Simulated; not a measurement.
Structures of ZrS: which is lowest?

Plane-wave DFT with scalar-relativistic PAW potentials, cutoff 420 eV, Γ-centred meshes chosen by cell and gap, Gaussian smearing with energies taken to zero width. Every cell was relaxed (cell and atoms) in a run of its own, within the symmetry of its start. Functional: LDA.

Relaxed structures (starts from databases or built by putting these elements on another compound's sites):
A. P4/nmm, 4 atoms in the computed cell, a = 3.552 Å, c = 5.373 Å; sites (symmetry × multiplicity) Zr 4mm × 2, S 4mm × 2; start: database
B. Fm-3m, 2 atoms in the computed cell, a = 5.134 Å; sites (symmetry × multiplicity) Zr m-3m × 4, S m-3m × 4; start: database

**Question.** Rank them by energy. Could pressure change the order?

**Answer.**
| structure | group | E − E(lowest) (meV/atom) | V (Å³/atom) | gap on mesh (eV) |
| --- | --- | --- | --- | --- |
| A | P4/nmm | 0.0 | 16.95 | 0.00 |
| B | Fm-3m | 69 | 16.91 | 0.00 |

A is lowest, 69 meV/atom under B. The two lowest differ in volume by under 3 %, too little for a first-order estimate of what pressure does to that pair (other pairs aren't weighed here); with rigid cells even 3 % in favour of the higher one would need about 22 GPa. Other structures may lie lower than all of these, and vibrations aren't counted.

Of two timed runs behind this (LDA cell relaxation; inputs of 2 to 4 atoms), the shorter needed 8 s of wall time and the longer 76 s, on one thread of Intel Xeon Platinum 8488C (Sapphire Rapids), where recorded. Some hosts were shared, so the times are rough. The program was a development build.
